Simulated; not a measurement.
## SCF log, Mn$_{3}$GaC

System: Mn$_{3}$GaC, an experimental structure (space group Pm-3m); the cell holds 5 atoms. Source: COD entry 1008110; it may be a high-temperature, high-pressure or metastable form.

These are results of DFT, PBE, PAW, plane waves, scalar-relativistic, not measurements.

The input:

```yaml
crystal:
  lattice:
    - [3.896, 0.0, 0.0]
    - [0.0, 3.896, 0.0]
    - [0.0, 0.0, 3.896]
  atoms:
    - { symbol: Ga, position: [0.0, 0.0, 0.0] }
    - { symbol: Mn, position: [0.0, 0.5, 0.5], spin: 4.5, spin_axis: [0.0, 0.0, 4.5] }
    - { symbol: Mn, position: [0.5, 0.0, 0.5], spin: 4.5, spin_axis: [0.0, 0.0, -4.5] }
    - { symbol: Mn, position: [0.5, 0.5, 0.0], spin: 4.5, spin_axis: [0.0, 0.0, -4.5] }
    - { symbol: C, position: [0.5, 0.5, 0.5] }
hamiltonian:
  xc: pbe
  pseudopotentials: { kind: paw }
  noncollinear_xc: multicollinear
basis:
  ecutwfc: 420
kpoints:
  mp_grid: { grid: [4, 4, 4] }
scf:
  occupations: { method: fermi_dirac, width: 0.05 }
  lower_state_search: "off"
  max_iter: 150
output:
  forces: true
  stress: true
magnetization:
  noncollinear: true
```

Command:
```sh
dft run input.yaml --threads 4 --pin off --max-ram 9216MiB --backend cpu --events-out ev --progress --plain --runs-dir out
```

Program output, abridged:

```
Pseudopotentials: kind: paw
Pseudopotential: Ga, paw, valence charge 13, recommended cutoff 420 eV (normal), Ga.paw
Pseudopotential: Mn, paw, valence charge 15, recommended cutoff 420 eV (normal), Mn.paw
Pseudopotential: C, paw, valence charge 4, recommended cutoff 420 eV (normal), C.paw
Functional definition: PBE
Crystal: 5 atoms, lattice volume = 59.137 Å³
Basis set: ecut = 420 eV, 1189 PW (Γ), exchange–correlation on 54×54×54 points (8 copies of the dense FFT grid, shifted against one another)
Bands: 76, of which v1, the nominal top of the filled ones, is band 62 counted from 1 (61 counted from 0)
Symmetry: 16 space group operations + 16 with time reversal
Moments: of one size on atoms that these operations exchange, one fixing the others by the rotation that the starting moments gave each, and all in one plane where the starting moments lie in one or along one axis (crystal.symmetry.detect: false holds none)
k-points: 18 of 64
Non-local potential: Ga, projectors of the file, l = 0: 2, l = 1: 2, l = 2: 3, l = 3: 1
Non-local potential: Mn, projectors of the file, l = 0: 3, l = 1: 2, l = 2: 3, l = 3: 1
Non-local potential: C, projectors of the file, l = 0: 2, l = 1: 2, l = 2: 1
Initial density: superposition of atomic densities (chi_scale 0.1, normalization cell, long waves kept (reshape's long-wave potential 0.01 eV rms))
Starting moments: Σ|m| = 13.5 μB on 3 of 5 sites
Initial wavefunctions: pseudopotential atomic-orbital guess
Functional: x = pbe(κ = 0.804, μ = 0.2195149727645171), c = pbe(β = 0.06672455060314922)
SCF iter   1: F=—  HF=-15729.873004 eV  |F-HF|=—  |Δ(HF+E_count)|=         —  Δρ=1.70e-1  dr2=5.48e0  dr2_m=3.92e0  ethr=3.10e-3  |M|=3.43e0 ∫|m|=1.01e1 μB  |m|>n=0.0e0 m-floor=0.0e0 τ_xc=0.0e0  β_m=0.30  ⟨swp⟩=5.3  Hψ=4293  notcnv=0  defer=1
preconditioner: auto → Kerker (q_TF=auto, 2.750 Å⁻¹)  [metal: Δε(μ)=0.040 eV  Ē_g=8.416 eV  σ=0.050 eV  W_gap=0.20  n_scr=18 (ndim 8)  ℏωp=29.8 eV  f_vac=0.000  D(μ)=3.94/eV (n_scr^D=32)]
spin=Noncollinear: Kerker preconditioning applied to the charge; magnetization (m_x, m_y, m_z) channels mix plain (no charge-response kernel on spin).
SCF iter   2: F=—  HF=-15729.926103 eV  |F-HF|=—  |Δ(HF+E_count)|=   5.31e-2  Δρ=1.43e-1  dr2=2.30e0  dr2_m=2.78e0  ethr=3.10e-3  |M|=3.40e0 ∫|m|=9.81e0 μB  |m|>n=0.0e0 m-floor=0.0e0 τ_xc=0.0e0  β_m=0.30  ⟨swp⟩=2.4  Hψ=1890  notcnv=0  defer=55
SCF iter   3: F=—  HF=-15729.892048 eV  |F-HF|=—  |Δ(HF+E_count)|=   3.41e-2  Δρ=1.26e-1  dr2=1.62e-1  dr2_m=2.15e0  ethr=3.10e-3  |M|=3.24e0 ∫|m|=9.41e0 μB  |m|>n=0.0e0 m-floor=0.0e0 τ_xc=0.0e0  β_m=0.30  ⟨swp⟩=2.7  Hψ=2038  notcnv=0  defer=55
SCF iter   4: F=—  HF=-15730.152711 eV  |F-HF|=—  |Δ(HF+E_count)|=   2.61e-1  Δρ=1.02e-1  dr2=1.10e-1  dr2_m=1.42e0  ethr=2.61e-4  |M|=3.20e0 ∫|m|=9.19e0 μB  |m|>n=0.0e0 m-floor=0.0e0 τ_xc=0.0e0  β_m=0.30  ⟨swp⟩=3.3  Hψ=2030  notcnv=0  defer=51
SCF iter   5: F=—  HF=-15730.298196 eV  |F-HF|=—  |Δ(HF+E_count)|=   1.45e-1  Δρ=8.19e-2  dr2=4.49e-2  dr2_m=9.10e-1  ethr=1.78e-4  |M|=3.09e0 ∫|m|=9.02e0 μB  |m|>n=0.0e0 m-floor=0.0e0 τ_xc=0.0e0  β_m=0.30  ⟨swp⟩=2.9  Hψ=2347  notcnv=0  defer=51
SCF iter   6: F=—  HF=-15730.398606 eV  |F-HF|=—  |Δ(HF+E_count)|=   1.00e-1  Δρ=6.83e-2  dr2=3.32e-3  dr2_m=6.33e-1  ethr=7.24e-5  |M|=3.03e0 ∫|m|=8.84e0 μB  |m|>n=0.0e0 m-floor=0.0e0 τ_xc=0.0e0  β_m=0.30  ⟨swp⟩=2.9  Hψ=2474  notcnv=0  defer=49
SCF iter   7: F=—  HF=-15730.467836 eV  |F-HF|=—  |Δ(HF+E_count)|=   6.92e-2  Δρ=5.87e-2  dr2=3.81e-3  dr2_m=4.68e-1  ethr=5.35e-6  |M|=2.93e0 ∫|m|=8.66e0 μB  |m|>n=0.0e0 m-floor=0.0e0 τ_xc=0.0e0  β_m=0.30  ⟨swp⟩=2.2  Hψ=2759  notcnv=0  defer=41
SCF iter   8: F=—  HF=-15730.518002 eV  |F-HF|=—  |Δ(HF+E_count)|=   5.02e-2  Δρ=4.96e-2  dr2=3.91e-3  dr2_m=3.33e-1  ethr=5.35e-6  |M|=2.84e0 ∫|m|=8.51e0 μB  |m|>n=0.0e0 m-floor=0.0e0 τ_xc=0.0e0  β_m=0.30  ⟨swp⟩=2.7  Hψ=2713  notcnv=0  defer=41
[... 6 iterations left out ...]
SCF iter  15: F=—  HF=-15730.903780 eV  |F-HF|=—  |Δ(HF+E_count)|=   1.47e-3  Δρ=5.14e-3  dr2=4.33e-3  dr2_m=3.58e-3  ethr=1.85e-6  |M|=6.06e-1 ∫|m|=5.90e0 μB  |m|>n=0.0e0 m-floor=0.0e0 τ_xc=0.0e0  β_m=0.75  ⟨swp⟩=3.0  Hψ=3077  notcnv=0  defer=33
SCF iter  16: F=—  HF=-15730.902727 eV  |F-HF|=—  |Δ(HF+E_count)|=   1.05e-3  Δρ=2.16e-3  dr2=5.37e-4  dr2_m=6.33e-4  ethr=1.85e-6  |M|=5.56e-1 ∫|m|=5.85e0 μB  |m|>n=0.0e0 m-floor=0.0e0 τ_xc=0.0e0  β_m=0.73  ⟨swp⟩=2.8  Hψ=2592  notcnv=0  defer=33
SCF iter  17: F=—  HF=-15730.902912 eV  |F-HF|=—  |Δ(HF+E_count)|=   1.85e-4  Δρ=1.09e-3  dr2=3.79e-4  dr2_m=1.62e-4  ethr=8.66e-7  |M|=5.26e-1 ∫|m|=5.81e0 μB  |m|>n=0.0e0 m-floor=0.0e0 τ_xc=0.0e0  β_m=0.82  ⟨swp⟩=2.1  Hψ=2375  notcnv=0  defer=33
SCF iter  18: F=—  HF=-15730.902933 eV  |F-HF|=—  |Δ(HF+E_count)|=   2.15e-5  Δρ=7.23e-4  dr2=7.85e-5  dr2_m=7.09e-5  ethr=6.11e-7  |M|=5.49e-1 ∫|m|=5.83e0 μB  |m|>n=0.0e0 m-floor=0.0e0 τ_xc=0.0e0  β_m=0.72  ⟨swp⟩=2.2  Hψ=1897  notcnv=0  defer=32
SCF iter  19: F=—  HF=-15730.902957 eV  |F-HF|=—  |Δ(HF+E_count)|=   2.33e-5  Δρ=2.79e-4  dr2=5.50e-6  dr2_m=1.05e-5  ethr=1.27e-7  |M|=5.43e-1 ∫|m|=5.83e0 μB  |m|>n=0.0e0 m-floor=0.0e0 τ_xc=0.0e0  β_m=0.86  ⟨swp⟩=1.9  Hψ=1762  notcnv=0  defer=32
SCF iter  20: F=—  HF=-15730.902961 eV  |F-HF|=—  |Δ(HF+E_count)|=   3.77e-6  Δρ=2.55e-5  dr2=1.78e-7  dr2_m=8.84e-8  ethr=8.87e-9  |M|=5.40e-1 ∫|m|=5.83e0 μB  |m|>n=0.0e0 m-floor=0.0e0 τ_xc=0.0e0  β_m=0.90  ⟨swp⟩=2.1  Hψ=1975  notcnv=0  defer=32
SCF iter  21: F=-15730.902960 eV  HF=-15730.902961 eV  |F-HF|=9.00e-8  |Δ(HF+E_count)|=   3.52e-9  Δρ=1.31e-5  dr2=9.64e-8  dr2_m=3.81e-9  ethr=1.61e-10  |M|=5.40e-1 ∫|m|=5.83e0 μB  |m|>n=0.0e0 m-floor=0.0e0 τ_xc=0.0e0  ⟨swp⟩=10.3  Hψ=6086  notcnv=0
SCF 1 converged in 21 iterations: F = -15730.902960 eV  dr2 = 9.64e-8
  greatest PAW one-centre occupation: 1.000 electrons in one spin orbital (limit 2), on the Mn atom at site 3 (counted from 0), in its partial waves of l = 0
SCF converged after 21 iterations
Stability not checked: this state was not tested for a lower state beside it, because this non-collinear magnet's GGA is evaluated by the locally collinear projection, under which the energy is not smooth in the magnetisation (locally_collinear_gga; see scf.lower_state_search)
Magnetization: |M| = 0.5399 μB,  M = (+0.0000, +0.0000, -0.5399) μB
Absolute magnetization: 5.8279 μB (∫|m|, with the PAW one-centre terms)
Moment direction: held on its axis by an average over the rotations of spin about it
  site 0: m = (+0.0000, +0.0000, +0.0361) μB, |m| = 0.0361 μB  (R = 1.14 Å)
  site 1: m = (+0.0000, +0.0000, +2.0917) μB, |m| = 2.0917 μB  (R = 0.80 Å)
  site 2: m = (+0.0000, +0.0000, -1.3196) μB, |m| = 1.3196 μB  (R = 0.80 Å)
  site 3: m = (+0.0000, +0.0000, -1.3196) μB, |m| = 1.3196 μB  (R = 0.80 Å)
  site 4: m = (+0.0000, +0.0000, +0.0199) μB, |m| = 0.0199 μB  (R = 0.80 Å)
Free energy (F): -15730.902960 eV
Harris-Foulkes:  -15730.902961 eV  (|F-HF|=9.00e-8)
Internal energy: -15730.876327 eV  (E = F + TS)
E sigma→0 (E₀):  -15730.889644 eV
Entropy (-TS):   -0.026634 eV (-5.327 meV/atom)
Fermi energy:    15.493541 eV
--- Per-component energies (eV) ---
  E_band       = -627.732469
  E_kinetic    = 1123.674323
  E_local      = -7225.443309  (includes V_loc(G=0)·N_el)
  E_nonlocal   = 1172.482011
  E_hartree    = 3084.825410
  E_xc         = -460.298913
  E_vxc        = -557.110679  (∫ρ·V_xc dr)
  E_paw        = -5986.113407  (= ΣΔE_a)
  E_vpaw       = -1310.964681  (= ΣTr[D̂ρ^β])
  E_aug_tail   = -0.000079  (compensation charges beyond the density's cutoff)
  E_ewald      = -7440.002362
  E_smearing   = -0.026634  (= −TS)
  E_closure    = 0.000000  (closes the sum)
  Σ components = -15730.902960   (vs F -15730.902960, Δ=0.00e0)
--- Forces (eV/Å), atoms counted from 1 ---
  atom   1  Ga     0.00000000     0.00000000     0.00000000
  atom   2  Mn    -0.00000000     0.00000000     0.00000000
  atom   3  Mn     0.00000000     0.00000000     0.00000000
  atom   4  Mn     0.00000000     0.00000000     0.00000000
  atom   5  C     -0.00000000     0.00000000     0.00000000
  max |Σ_I F_I| component: 9.69e-26 eV/Å
--- Stress (GPa, compression-positive) ---
       -5.990504      -0.000000       0.000000
       -0.000000     -10.378053       0.000000
        0.000000       0.000000     -10.378053
  P = ⅓ Tr σ = -8.9155 GPa (-89.155 kbar)
```

The mesh is too coarse to rank close states of a metal with certainty: differences of some tens of meV/atom may change, at times in sign.

The run took 17 s on 4 threads of Intel(R) Xeon(R) Processor @ 2.70GHz, with other jobs on the host, peak memory 0.61 GiB.
